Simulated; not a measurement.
NbIr: strain and displacement

```
Nb Ir
1.0
     2.84800    0.00000    0.00000
     0.00000    2.84800    0.00000
     0.00000    0.00000    3.86300
Nb Ir
1 1
Cartesian
  1.4240 1.4240 1.9315
  0.0000 0.0000 0.0000
```

Atoms are numbered in the order listed.

The cell comes from COD entry 2310164, which wasn't checked; take it as a given geometry.

No spin–orbit coupling, which matters for the heavy atoms here.

Level of theory: DFT, PBE, all-electron LAPW, scalar-relativistic.

Settings: a Γ-centred 14×14×11 k mesh, Fermi–Dirac smearing of 0.08 eV, basis error target 0.25 meV/atom, no spin polarisation.

The unchanged cell is at 6.77 GPa, so energy changes include a term −P ΔV where the volume moves.

In a metal, stresses and small energies carry noise from the k mesh.

x, y and z are the Cartesian axes of the cell as listed; fractional coordinates follow a strain, and an engineering shear is twice the off-diagonal strain component.

(1) With this change (x and y strained by -2 %, z held), what becomes of the energy and stress?

Answers

(1) Energy change +51 meV/atom; stress change (xx, yy, zz, yz, xz, xy) 13.72, 13.72, 9.75, 0.00, 0.00, 0.00 GPa, compression positive.

Of two timed runs behind this (inputs of 2 atoms), the shorter took 2.2 min of wall time and the longer 2.4 min, on one thread of Arm Neoverse V1 or Intel Xeon Platinum 8488C (Sapphire Rapids). Launch command: `dft run input.yaml --threads 1 --pin off --max-ram 2048MiB --backend cpu --events-out ev --progress --plain --runs-dir out`. The hosts were shared, and the program was a development build.
